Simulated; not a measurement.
Crystal: CrN.

```
CELL_PARAMETERS angstrom
0.00000 2.19986 2.19986
2.19986 0.00000 2.19986
2.19986 2.19986 0.00000
ATOMIC_POSITIONS crystal
Cr 0.75000 0.75000 0.75000
N 0.00000 0.00000 0.00000
```

The cell comes from a database or a generator and needn't be the stable form of this composition.

| Property | Result |
| --- | --- |
| Program | unnamed code |
| Task | relaxation of cell and atoms |
| Functional | PBEsol |
| Potentials or basis | built-in PAW |
| Cutoff | 420 eV (not typed: the program's choice for these potentials) |
| k mesh | 10 × 10 × 10 |
| Occupations | fermi-dirac, width 0.05 eV |
| Spin | collinear spin, ferromagnetic start |
| Starting moments | [3.0, 0.0] μB |
| Hubbard terms | Cr d U = 4 eV |

At the start: volume 10.65 Å³/atom.

**Question.** Where does the relaxation end?

**Answer.** It ends after 10 steps and the volume is 11.65 Å³/atom (+9.4 %); space group F-43m (No. 216, to 0.05 Å); moment 3.00 μB per cell.

The path:
| step | energy change (eV) | largest force (eV/Å) | volume (Å³) |
| --- | --- | --- | --- |
| 1 | 0.0000 | 0.0000 | 21.29 |
| 2 | -0.0834 | 0.0000 | 22.36 |
| 3 | -0.1000 | 0.0000 | 23.10 |
| 4 | -0.1000 | 0.0000 | 23.20 |
| 5 | -0.1095 | 0.0000 | 23.20 |
| 6 | -0.1095 | 0.0000 | 23.29 |
| 7 | -0.1097 | 0.0000 | 23.29 |
| 8 | -0.1097 | 0.0000 | 23.29 |
| 9 | -0.1097 | 0.0000 | 23.29 |
| 10 | -0.1097 | 0.0000 | 23.29 |

Final structure:
```
CELL_PARAMETERS angstrom
0.00000 2.26674 2.26674
2.26674 0.00000 2.26674
2.26674 2.26674 0.00000
ATOMIC_POSITIONS crystal
Cr 0.75000 0.75000 0.75000
N 0.00000 0.00000 0.00000
```

Caveat: the magnetic or orbital state may not be the lowest; the plane-wave basis is chosen anew once the cell has moved, so the energies of steps on either side of that aren't comparable; the pressure holds a Pulay correction of +0.5 GPa for the finite cutoff; a cell with one magnetic atom can't hold antiferromagnetic order, which such compounds often take; the PAW data sets come from PBE, with cores solved anew for the run's functional, which leaves a small shift of forces and pressure.

Cost: the PBEsol+U cell relaxation behind this (2 atoms in its input) took 26 s on 2 threads of Intel Xeon Platinum 8375C (Ice Lake), with a peak memory of 0.41 GiB. Launch command: `dft run input.yaml --threads 2 --pin off --max-ram 5632MiB --backend cpu --events-out ev --progress --plain --runs-dir out`. The host was shared with other jobs. The program was a development build.
